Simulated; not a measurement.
**Does CaSnF6 in Fm-3m form from CaF2 and SnF4?**

Plane-wave DFT with scalar-relativistic PAW potentials, cutoff 420 eV, Γ-centred meshes chosen by cell and gap, Gaussian smearing with energies taken to zero width. Every cell was relaxed (cell and atoms) in a run of its own, within the symmetry of its start. Functional: PBE.

The ternary relaxed to Fm-3m, 8 atoms in the computed cell, a = 8.526 Å; sites (symmetry × multiplicity) Ca m-3m × 4, Sn m-3m × 4, F 4m.m × 24.

Total energies hold large constants for each element; a whole number of eV per atom of each element is taken off below, which cancels in a balanced reaction.

```csv
compound,lowest structure computed,structures tried,V (Å³/atom),gap on mesh (eV),"E (eV per formula unit, common shift removed)"
CaSnF6,Fm-3m,2,19.37,5.44,-22.1607
CaF2,Fm-3m,7,13.95,7.14,-10.8108
SnF4,I4/mmm,1,15.11,3.25,-10.3549
```

Problem. Balance the reaction and work out its energy at 0 K.

Solution. The balance is CaF2 + SnF4 → CaSnF6. ΔE = -0.995 eV per formula unit, -124 meV/atom, and the volume changes by 32.0 %. The ternary lies below these binaries, so it can form from them; whether it is stable also hangs on other ternaries and on other oxidation states, which this balance leaves out. Against the elements it is bound by 3.07 eV/atom, 25 times the size of this reaction energy: most of the binding is already in the binaries, and stability is decided by the small rest. A lower form of a binary that wasn't tried would raise the value, and a lower form of the ternary would lower it.

Each cell of SnF4 holds layers, and where no dispersion correction was added their binding is poorly described.

Cost: 6 timed runs behind this took 1.3 to 30 s of wall time each (median 5.3 s), on 1 to 4 threads of AMD EPYC 7B13 (Zen 3) or Arm Neoverse V2 (where recorded). Launch command of the longest: `dft run input.yaml --threads 1 --pin off --max-ram 2560MiB --backend cpu --events-out ev --progress --plain --runs-dir out`. Some hosts were shared, and the program was a development build.
